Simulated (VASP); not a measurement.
# MgB3 (I4/mmm) in VASP: further runs

Runs on MgB3. Level: PBEsol. Tasks: single point.

Everything below comes from runs of VASP 6.6.1. Logs are shortened: lines on timing, memory, paths and dates and some standing lists are left out, and cuts for length are marked.

### Step 1. The cell of the first run

Symmetry: I4/mmm, No. 139, tetragonal system. Conventional cell: a = 3.652 Å, b = 3.652 Å, c = 7.550 Å, α = 90.00°, β = 90.00°, γ = 90.00°. Mg (site symmetry 4/mmm) is surrounded by 12 B at 2.58 to 2.63 Å. Around B (site symmetry 4/mmm) lie 4 Mg at 2.58 Å and 8 B at 2.63 Å. Around B (site symmetry -4m2) lie 8 B at 2.58 to 2.63 Å and 4 Mg at 2.63 Å.

The cell comes from a database or a generator and needn't be the stable form of this composition.

### Step 2. Single point, PBEsol (Ga replaced by B, lengths x 0.865, strained and moved within the space group)

INCAR reads:

```
SYSTEM = MgB3
PREC = Accurate
ENCUT = 520
EDIFF = 1E-7
ISMEAR = 0
SIGMA = 0.1
LREAL = .FALSE.
LASPH = .TRUE.
NELM = 100
ALGO = Fast
ISIF = 2
LWAVE = .FALSE.
LCHARG = .FALSE.
GGA = PS
NBANDS = 14
```

KPOINTS reads:

```
Automatic mesh
0
G
  16 16 16
  0 0 0
```

POSCAR reads:

```
MgB3
1.0
   -1.8261230166      1.8261230166      3.7748961842
    1.8261230166     -1.8261230166      3.7748961842
    1.8261230166      1.8261230166     -3.7748961842
Mg B
1 3
Direct
    0.0000000000      0.0000000000      0.0000000000
    0.5000000000      0.5000000000      0.0000000000
    0.7500000000      0.2500000000      0.5000000000
    0.2500000000      0.7500000000      0.5000000000
```

Potentials or basis: VASP PAW PBE potentials, release 64 (Mg, B).

Started as:

```sh
$ cat potpaw_PBE.64/Mg/POTCAR potpaw_PBE.64/B/POTCAR > POTCAR
$ mpirun -np 1 vasp_std > vasp.out
```

OUTCAR:

```text
SYSTEM = MgB3
   PREC = Accurate
   ENCUT = 520
   EDIFF = 1E-7
   ISMEAR = 0
   LREAL = .FALSE.
   LASPH = .TRUE.
   NELM = 100
   ISIF = 2
   GGA = PS

 ion  position               nearest neighbor table
   1  0.000  0.000  0.000-   2 2.58   2 2.58   2 2.58   2 2.58   4 2.63   3 2.63   4 2.63   4 2.63
                             3 2.63   3 2.63   4 2.63   3 2.63
   2  0.500  0.500  0.000-   1 2.58   1 2.58   1 2.58   1 2.58
   3  0.750  0.250  0.500-   1 2.63   1 2.63   1 2.63   1 2.63
   4  0.250  0.750  0.500-   1 2.63   1 2.63   1 2.63   1 2.63

  LATTYP: Found a body centered tetragonal cell.
 ALAT       =     3.6522460332
 C/A-ratio  =     2.0671642326

  Lattice vectors:

 A1 = (  -1.8261230166,   1.8261230166,   3.7748961842)
 A2 = (   1.8261230166,  -1.8261230166,   3.7748961842)
 A3 = (   1.8261230166,   1.8261230166,  -3.7748961842)

Analysis of symmetry for initial positions (statically):
=====================================================================
 Subroutine PRICEL returns:
 Original cell was already a primitive cell.

 Routine SETGRP: Setting up the symmetry group for a
 body centered tetragonal supercell.

 Subroutine GETGRP returns: Found 16 space group operations
 (whereof 16 operations were pure point group operations)
 out of a pool of 16 trial point group operations.

The static configuration has the point symmetry D_4h.

Analysis of symmetry for dynamics (positions and initial velocities):
=====================================================================
 Subroutine PRICEL returns:
 Original cell was already a primitive cell.

 Routine SETGRP: Setting up the symmetry group for a
 body centered tetragonal supercell.

 Subroutine GETGRP returns: Found 16 space group operations
 (whereof 16 operations were pure point group operations)
 out of a pool of 16 trial point group operations.

The dynamic configuration has the point symmetry D_4h.

 Subroutine INISYM returns: Found 16 space group operations
 (whereof 16 operations are pure point group operations),
 and found     1 'primitive' translations

----------------------------------------------------------------------------------------

                                     Primitive cell

  volume of cell :      50.3530

  direct lattice vectors                    reciprocal lattice vectors
    -1.826123017  1.826123017  3.774896184     0.000000000  0.273804117  0.132453974
     1.826123017 -1.826123017  3.774896184     0.273804117  0.000000000  0.132453974
     1.826123017  1.826123017 -3.774896184     0.273804117  0.273804117  0.000000000

[... 104 lines left out ...]
   IALGO  =     68    algorithm
   IMIX   =      4    mixing-type and parameters
     AMIX     =   0.40;   BMIX     =  1.00
     AMIX_MAG =   1.60;   BMIX_MAG =  1.00
  volume/ion in A,a.u.               =      12.59        84.95
  Fermi-wavevector in a.u.,A,eV,Ry     =   0.985971  1.863215 13.226745  0.972138
  Thomas-Fermi vector in A             =   2.117317
   LORBIT       =      0    0 simple, 1 ext, 2 COOP (PROOUT), +10 PAW based schemes
   GGA     = PS    functional components
   LHFCALC =     F    Hartree Fock is set to
   AEXX    =    0.0000 exact exchange contribution
   IVDW    =     0    specifies the selected vdW correction
   LEPSILON=     F    determine dielectric tensor
   LRPA    =     F    only Hartree local field effects (RPA)
 non-spin polarized calculation
 RMM-DIIS sequential band-by-band and
 Gauss-broadening in eV      SIGMA  =   0.10
  energy-cutoff  :      520.00
  volume of cell :       50.35
 maximum number of plane-waves:      1378
 NGX is ok and might be reduce to    36
   NGX = 17   NGY = 17   NGZ = 17

 number of electron      11.0000001 magnetization

 Free energy of the ion-electron system (eV)
  ---------------------------------------------------
  ext. energy  EPLUGINS =         0.00000000
  ---------------------------------------------------
  free energy    TOTEN  =       -15.88526342 eV

  energy without entropy =      -15.87809125  energy(sigma->0) =      -15.88167734

 E-fermi :   3.5213     XC(G=0): -10.1891

 val. band max:        3.5166849510   @ k =  -0.3750   0.3750   0.0625
 cond. band min:       3.5212839428   @ k =  -0.1875   0.1875   0.0000
 fundamental gap:      0.0045989918
 Fermi energy:         3.5212716184

 k-point     1 :       0.0000    0.0000    0.0000
  band No.  band energies     occupation
      1      -7.5148      2.00000
      2       0.7257      2.00000
      3       1.4191      2.00000
      4       2.6564      2.00000
      5       2.6564      2.00000
      6       2.8065      2.00000
      7       4.0846      0.00000
      8       4.0846      0.00000
      9       4.4684      0.00000
     10       6.9398      0.00000
     11       9.0279      0.00000
     12       9.0279      0.00000
     13       9.3577      0.00000
     14      14.4492      0.00000
[... 377 lines left out ...]
      1      -7.4392      2.00000
      2       0.7746      2.00000
      3       1.4056      2.00000
      4       1.7926      2.00000
      5       2.4451      2.00000
      6       3.2430      1.99992
      7       3.7757      0.00032
      8       3.9748      0.00000
      9       5.3754      0.00000
     10       7.2511      0.00000
     11       8.4971      0.00000
     12       9.0936      0.00000
     13       9.6030      0.00000
     14      14.3708      0.00000

 [... further k-points ...]

------------------------ aborting loop because EDIFF is reached ----------------------------------------

  FORCE on cell =-STRESS in cart. coord.  units (eV):
  Direction    XX          YY          ZZ          XY          YZ          ZX
  --------------------------------------------------------------------------------------
  -------------------------------------------------------------------------------------
  Total       -7.8858760     -7.8858760     -7.1266601      0.0000000      0.0000000      0.0000000
  in kB     -250.9201046   -250.9201046   -226.7626718      0.0000000      0.0000000      0.0000000
  external PRESSURE =    -242.8676270 kB  Pullay stress =       0.0000000 kB

 VOLUME and BASIS-vectors are now :
 -----------------------------------------------------------------------------
  energy-cutoff  :      520.00
  volume of cell :       50.35
      direct lattice vectors                 reciprocal lattice vectors
    -1.826123017  1.826123017  3.774896184     0.000000000  0.273804117  0.132453974
     1.826123017 -1.826123017  3.774896184     0.273804117  0.000000000  0.132453974
     1.826123017  1.826123017 -3.774896184     0.273804117  0.273804117  0.000000000

 POSITION                                       TOTAL-FORCE (eV/Angst)
 -----------------------------------------------------------------------------------
      0.00000      0.00000      0.00000        -0.000000      0.000000     -0.000000
      0.00000      0.00000      3.77490        -0.000000      0.000000     -0.000000
      0.00000      1.82612      1.88745         0.000000     -0.000000      0.000000
      1.82612      0.00000      1.88745        -0.000000      0.000000     -0.000000
 -----------------------------------------------------------------------------------
    total drift:                               -0.000000      0.000000     -0.000000

  FREE ENERGIE OF THE ION-ELECTRON SYSTEM (eV)
  ---------------------------------------------------
  free  energy   TOTEN  =       -15.8852634240 eV

  energy  without entropy=      -15.8780912517  energy(sigma->0) =      -15.88167734
```

OSZICAR:

```text
N       E                     dE             d eps       ncg     rms          rms(c)
DAV:   1     0.820157827774E+01    0.82016E+01   -0.42938E+03  9940   0.611E+02
DAV:   2    -0.150317676752E+02   -0.23233E+02   -0.21780E+02 13186   0.995E+01
DAV:   3    -0.159652235463E+02   -0.93346E+00   -0.92463E+00 11820   0.161E+01
DAV:   4    -0.159686813555E+02   -0.34578E-02   -0.34572E-02 12148   0.116E+00
DAV:   5    -0.159686963379E+02   -0.14982E-04   -0.14983E-04 12274   0.813E-02    0.180E+00
RMM:   6    -0.159155149086E+02    0.53181E-01   -0.15346E-02  9778   0.581E-01    0.110E+00
RMM:   7    -0.158855229525E+02    0.29992E-01   -0.33459E-02 11165   0.906E-01    0.123E-01
RMM:   8    -0.158853572475E+02    0.16570E-03   -0.18733E-03 10627   0.267E-01    0.676E-02
RMM:   9    -0.158852592492E+02    0.97998E-04   -0.20598E-04 10708   0.964E-02    0.161E-02
RMM:  10    -0.158852633837E+02   -0.41345E-05   -0.16566E-05 11377   0.280E-02    0.597E-03
RMM:  11    -0.158852633819E+02    0.17880E-08   -0.38597E-06 11207   0.128E-02    0.708E-04
RMM:  12    -0.158852634909E+02   -0.10897E-06   -0.55118E-07 10932   0.472E-03    0.475E-04
RMM:  13    -0.158852634240E+02    0.66914E-07   -0.12308E-07  8239   0.229E-03
   1 F= -.15885263E+02 E0= -.15881677E+02  d E =-.717217E-02
```

stdout:

```text
POSCAR found type information on POSCAR MgB
 POSCAR found :  2 types and       4 ions
 scaLAPACK will be used
 -----------------------------------------------------------------------------
|                                                                             |
|                                                                             |
|     You enforced a specific xc type in the INCAR file but a different       |
|     I HOPE YOU KNOW WHAT YOU ARE DOING!                                     |
|                                                                             |
 -----------------------------------------------------------------------------

 LDA part: xc-table for (Slater+PW92), standard interpolation
 POSCAR, INCAR and KPOINTS ok, starting setup
 FFT: planning ... GRIDC
 FFT: planning ... GRID_SOFT
 FFT: planning ... GRID
 WAVECAR not read
 entering main loop
```

Run time: 1.7 min. Hardware: 1 thread of Intel Xeon 6975P-C (Granite Rapids), shared host; peak memory 0.38 GiB.

Results:

```
Free energy            : -15.8853 eV
Pressure               : -24.3 GPa
Band gap on the k mesh : none (metal or under the smearing width)
```

Levels at points of the mesh, in eV from the Fermi level:
| k point | band 3 | band 4 | band 5 | band 6 | band 7 | band 8 |
| --- | --- | --- | --- | --- | --- | --- |
| (0.00, 0.00, 0.00) | -2.10 | -0.86 | -0.86 | -0.71 | 0.56 | 0.56 |
| (0.50, 0.00, 0.00) | -3.79 | -3.29 | -0.26 | 1.20 | 1.46 | 2.24 |
| (0.50, 0.50, 0.00) | -4.87 | -4.17 | -3.83 | -2.07 | 1.03 | 2.32 |
| (0.50, 0.50, 0.50) | -2.36 | -2.36 | -1.81 | 1.47 | 3.51 | 3.88 |

Caveat: so large a pressure means that the cell lies far from this level's equilibrium, or that cutoff or potentials fall short; the potentials were made for another functional, which shifts forces and pressure.

### Step 3. Single point, PBEsol (Ga replaced by B, lengths x 0.865, strained and moved within the space group)

INCAR reads:

```
SYSTEM = MgB3
PREC     = Accurate       ! precision mode
ENCUT    = 520            ! plane-wave cutoff, eV
EDIFF    = 1E-6           ! SCF threshold, eV
ISMEAR   = 0              ! smearing method
SIGMA    = 0.1            ! smearing width, eV
LREAL    = .False.        ! projectors in reciprocal space
LASPH    = .True.         ! aspherical terms in the spheres
NELM     = 100            ! most SCF steps
ALGO     = Normal         ! electronic algorithm
ISIF     = 2              ! what is computed and relaxed
LWAVE    = .False.        ! write WAVECAR
LCHARG   = .False.        ! write CHGCAR
GGA      = PS             ! functional
NBANDS   = 14             ! bands
```

KPOINTS reads:

```
Automatic mesh
0
Gamma
  8 8 8
  0 0 0
```

POSCAR is that of step 2.

Potentials or basis: VASP PAW PBE potentials, release 64 (Mg, B).

Started as:

```sh
$ cat potpaw_PBE.64/Mg/POTCAR potpaw_PBE.64/B/POTCAR > POTCAR
$ mpirun -np 1 vasp_std > vasp.out
```

It took 14 s on 1 thread of Intel Xeon 6975P-C (Granite Rapids), shared host; peak memory 0.22 GiB.

It converged, with:

```yaml
Free_energy: -15.8811 eV
Pressure: -24.4 GPa
Band_gap_on_the_k_mesh: none (metal or under the smearing width)
```

Stress tensor (GPa, compression positive):
```
-25.19   0.00   0.00
  0.00 -25.19   0.00
  0.00   0.00 -22.68
```

Levels at points of the mesh, in eV from the Fermi level:
```csv
k point,band 2,band 3,band 4,band 5,band 6,band 7,band 8,band 9
"(0.00, 0.00, 0.00)",-2.79,-2.09,-0.85,-0.85,-0.71,0.58,0.58,0.96
"(0.50, 0.00, 0.00)",-7.72,-3.78,-3.28,-0.24,1.21,1.47,2.25,3.62
"(0.50, 0.50, 0.00)",-6.38,-4.86,-4.15,-3.82,-2.05,1.04,2.33,3.15
"(0.50, 0.50, 0.50)",-8.33,-2.35,-2.35,-1.80,1.48,3.51,3.90,3.90
```

Caveat: so large a pressure means that the cell lies far from this level's equilibrium, or that cutoff or potentials fall short; the potentials were made for another functional, which shifts forces and pressure.
